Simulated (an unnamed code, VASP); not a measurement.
Given: the input of a run of the unnamed code on ZnSe (Stilleite).

Contents of input.yaml:

```yaml
crystal:
  lattice:
    - [0.0, 2.8338, 2.8338]
    - [2.8338, 0.0, 2.8338]
    - [2.8338, 2.8338, 0.0]
  atoms:
    - { symbol: Se, position: [0.75, 0.75, 0.75] }
    - { symbol: Zn, position: [0.0, 0.0, 0.0] }
hamiltonian:
  xc: pbe0
  pseudopotentials: { kind: paw_fr }
magnetization:
  noncollinear: true
  spin_orbit: true
kpoints:
  mp_grid: { grid: [4, 4, 4] }
scf:
  occupations: { method: fermi_dirac, width: 0.05 }
output:
  forces: true
  stress: true
  eigenvalues: true
```

Potentials or basis: unnamed-code PAW.

The run is started by

```bash
$ dft run input.yaml --threads 2 --pin off --max-ram 5632MiB --backend cpu --events-out ev --progress --plain --runs-dir out
```

Translate it to VASP 6.6.1. Potentials there: VASP PAW PBE potentials, release 64 (Se, Zn).

As run (the cutoff follows the program's own potentials):

The input POSCAR:

```
ZnSe
1.0
    0.0000000000      2.8338000000      2.8338000000
    2.8338000000      0.0000000000      2.8338000000
    2.8338000000      2.8338000000      0.0000000000
Se Zn
1 1
Direct
    0.7500000000      0.7500000000      0.7500000000
    0.0000000000      0.0000000000      0.0000000000
```

The input INCAR.step1:

```
PREC = Accurate ; ENCUT = 520
EDIFF = 1E-5 ; ISMEAR = -1
SIGMA = 0.05 ; LREAL = False
LASPH = True ; NELM = 100
ALGO = Normal ; ISIF = 2
LWAVE = True ; LCHARG = False
LNONCOLLINEAR = True ; MAGMOM = 0 0 0 0 0 0
LORBIT = 11 ; LSORBIT = True
GGA_COMPAT = False ; NBANDS = 30
GGA = PE
```

Contents of INCAR.step2:

```
PREC = Accurate ; ENCUT = 520
EDIFF = 1E-6 ; ISMEAR = -1
SIGMA = 0.05 ; LREAL = False
LASPH = True ; NELM = 100
ALGO = Normal ; ISIF = 2
LWAVE = False ; LCHARG = False
LNONCOLLINEAR = True ; MAGMOM = 0 0 0 0 0 0
LORBIT = 11 ; LSORBIT = True
GGA_COMPAT = False ; GGA = PE
LHFCALC = True ; AEXX = 0.25
PRECFOCK = Fast ; HFRCUT = -1
NBANDS = 30 ; ISTART = 1
```

Contents of KPOINTS:

```
Automatic mesh
0
Gamma
  4 4 4
```

Potentials or basis: VASP PAW PBE potentials, release 64 (Se, Zn).

Run with:

```console
$ cat potpaw_PBE.64/Se/POTCAR potpaw_PBE.64/Zn/POTCAR > POTCAR
$ cp INCAR.step1 INCAR
$ mpirun -np 1 vasp_ncl > vasp.out
$ cp INCAR.step2 INCAR
$ mpirun -np 1 vasp_ncl > vasp.out
```

Both were run:

|  | VASP | unnamed code | unnamed code less VASP |
| --- | --- | --- | --- |
| gap on the k mesh at the Fermi level (eV) | 2.97 | 2.96 | -0.012 |
| least direct gap on the mesh (eV) | 2.97 | 2.96 | -0.012 |
| pressure (GPa) | 1.2 | 1.3 | +0.06 |

With one functional, cell and mesh, what is left measures potentials, basis and numerics. The two sets of potentials don't hold the same shells in valence.

Caveats: the k mesh is coarse (spacing up to 0.48 Å⁻¹), so the values aren't converged, least of all with exact exchange; the PAW data sets were made with another functional, which shifts forces and pressure a little (VASP); the PAW data sets come from PBE, with cores solved anew for the run's functional, which leaves a small shift of forces and pressure (unnamed code); the thresholds are loose for stress (unnamed code).

Run times:

- unnamed code: 192 s of wall time on 2 threads of an Intel Xeon at 2.5 GHz (Skylake/Cascade Lake), started by `dft run input.yaml --threads 2 --pin off --max-ram 5632MiB --backend cpu --events-out ev --progress --plain --runs-dir out`.

Each run was timed once on a host shared with other jobs, which can slow it. A time includes anything else that the run computed. The unnamed code was a development build. These times show the scale of the cost.
